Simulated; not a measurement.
Debugging a phonon calculation by linear response of CaF2, space group Fm-3m (the Python package of the program (0.2.0)).

Input file `POSCAR`:
```text
CaF2
1.0
   0.00000000    2.73100000    2.73100000
   2.73100000    0.00000000    2.73100000
   2.73100000    2.73100000    0.00000000
Ca F
1 2
Direct
   0.00000000    0.00000000    0.00000000
   0.25000000    0.25000000    0.25000000
   0.75000000    0.75000000    0.75000000
```

`dfpt_caf2.py`:
```python
# -*- coding: utf-8 -*-
"""Zone-centre and zone-boundary phonons of CaF2 by linear response."""

from pathlib import Path

import dft as az
from ase.io import read
import numpy as np


def main():
    atoms = read("POSCAR", format="vasp")
    crystal = az.Crystal.from_ase(atoms)

    calculation = (
        crystal.calculation()
        .functional("pbesol")
        .pseudopotentials("paw")
        .basis(19 * az.Ha)
        .occupations("fixed")
        .spin("collinear", total=15, lock="hard")
        .scf(max_iterations=60)
        .kpoints(6, 6, 6)
        .phonons("dfpt", dielectric=True, lo_to_directions=[(0, 0, 1)])
    )
    outcome = calculation.run(threads=1, runs_dir="runs")
    ph = outcome.phonons

    print("Gamma modes (1/cm):", " ".join(f"{w:.1f}" for w in ph.gamma_omega_inv_cm))
    print("in meV:", " ".join(f"{w * 0.1239842:.2f}" for w in ph.gamma_omega_inv_cm))
    field = outcome.phonons_dielectric
    print("eps_inf diagonal:", np.round(np.diag(field.eps_inf), 3))
    for site, z in zip(outcome.lattice.sites, field.zstar_e):
        print(f"Born charge {site.symbol:2s}", np.round(np.diag(z), 3) + 0.0)
    rows = (Path(outcome.output_folder) / "results" / "optical_modes.tsv").read_text().splitlines()
    for line in rows:
        if not line.startswith("#"):
            print("  ".join(f"{float(v):.3f}" for v in line.split()[:8]))


if __name__ == "__main__":
    main()
```

```console
$ python dfpt_caf2.py
Traceback (most recent call last):
  File "dfpt_caf2.py", line 42, in <module>
    main()
    ~~~~^^
  File "dfpt_caf2.py", line 26, in main
    outcome = calculation.run(threads=1, runs_dir="runs")
  ...
dft.RefusalError: inconsistent input (scf.occupations.method, magnetization.initial_magnetization): a σ = 0 step fill (method: fixed, or a smearing width below the step floor) with lock_magnetization: hard fills the spin channels independently at N_up = (N_el + M)/2 = 19.5 and N_down = (N_el − M)/2 = 4.5 (N_el = 24, M = 15) — both must be integers for a σ = 0 step fill; set magnetization.initial_magnetization to an even integer, or use a smearing method with a finite width, such as fermi_dirac
$ echo $?
1
```
(Library frames cut from the traceback.)

Why does it end like this?

The fault: an unphysical total moment is held. The correction:

```diff
--- before
+++ after
@@ -20,3 +20,2 @@
         .occupations("fixed")
-        .spin("collinear", total=15, lock="hard")
         .scf(max_iterations=60)
```

With that change:

`python dfpt_caf2.py` gives:
```text
DeckWarning: phonons.dielectric: true without phonons.rigid_motions: the static dielectric tensor ε⁰ will be withheld (ε∞, Z* and the rows of modes are given); for a crystal or a slab, whose only rigid motions are the translations, set phonons.rigid_motions: translations
Gamma modes (1/cm): 0.0 0.0 0.0 233.4 233.4 233.4 307.2 307.2 307.2
in meV: 0.00 0.00 0.00 28.94 28.94 28.94 38.09 38.09 38.09
eps_inf diagonal: [2.309 2.309 2.309]
Born charge Ca [2.37 2.37 2.37]
Born charge F  [-1.185 -1.185 -1.185]
Born charge F  [-1.185 -1.185 -1.185]
0.000  0.000  0.000  233.435  3.000  19.939  0.288  0.000
0.000  0.000  0.000  307.200  3.000  0.000  0.000  -0.000
0.577  0.577  -0.577  233.435  2.000  13.293  0.192  -0.096
0.577  0.577  -0.577  307.200  3.000  0.000  0.000  0.000
0.577  0.577  -0.577  452.970  1.000  6.646  0.096  0.096
```
(Warnings from the package without file and line.)

The cell isn't relaxed first, so the values belong to this volume. The starting cell is as deposited in a crystallographic database; the results hold for this polymorph, which needn't be the stable one. The structure is taken as given; imaginary modes can come from an unrelaxed or unstable start. The whole script took 16 s on 1 thread of Arm Neoverse V2 (shared host), peak memory 0.58 GiB.
